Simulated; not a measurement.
The crystal of Li3Ga2 (R-3m), relaxed at this level, has 15.25 Å³/atom and no gap on the mesh:

```yaml
crystal:
  lattice:
    - [2.18615, 1.26218, 4.60501]
    - [-2.18615, 1.26218, 4.60501]
    - [0.00000, -2.52435, 4.60501]
  atoms:
    - { symbol: Li, position: [0.40365, 0.40365, 0.40365] }
    - { symbol: Li, position: [0.59635, 0.59635, 0.59635] }
    - { symbol: Li, position: [0.00000, 0.00000, 0.00000] }
    - { symbol: Ga, position: [0.79931, 0.79931, 0.79931] }
    - { symbol: Ga, position: [0.20069, 0.20069, 0.20069] }
```

Cells of 15 atoms of this composition were thrown in at random at the volumes given and pushed apart as soft spheres, like charges further apart, which can already order a small cell. Each cell was relaxed without symmetry on coarser meshes and computed once more; the crystal stands on its own mesh of 12×12×12. Method: DFT PBE, scalar-relativistic, plane waves, PAW.

Settings: cutoff 420 eV, Γ-centred mesh 6×5×5 on the computed 15-atom cell, Gaussian smearing of 0.10 eV; no spin polarisation. Other cells take the settings in the table.

The relaxation ran on 2×2×2 (shifted) k points with a smearing of 0.1 eV.

Q: Where do the relaxations end?

A: One draw a row:

```tsv
start V/V(crystal)	E − E(crystal) (meV/atom)	final V/V(crystal)	gap on mesh (eV)	space group at 0.1 Å	k mesh	P (GPa)	largest force (eV/Å)
1.08	118	1.117	0.00	P1	5×6×5	0.0	0.28
1.25	109	1.086	0.00	P1	6×5×5	0.6	0.26
1.25	127	1.105	0.00	P1	5×5×5	0.5	0.14
```

Cost: 6 runs of about 12 core-minutes in all (earlier runs that led there not counted), on Intel Xeon Platinum 8375C (Ice Lake) (shared hosts).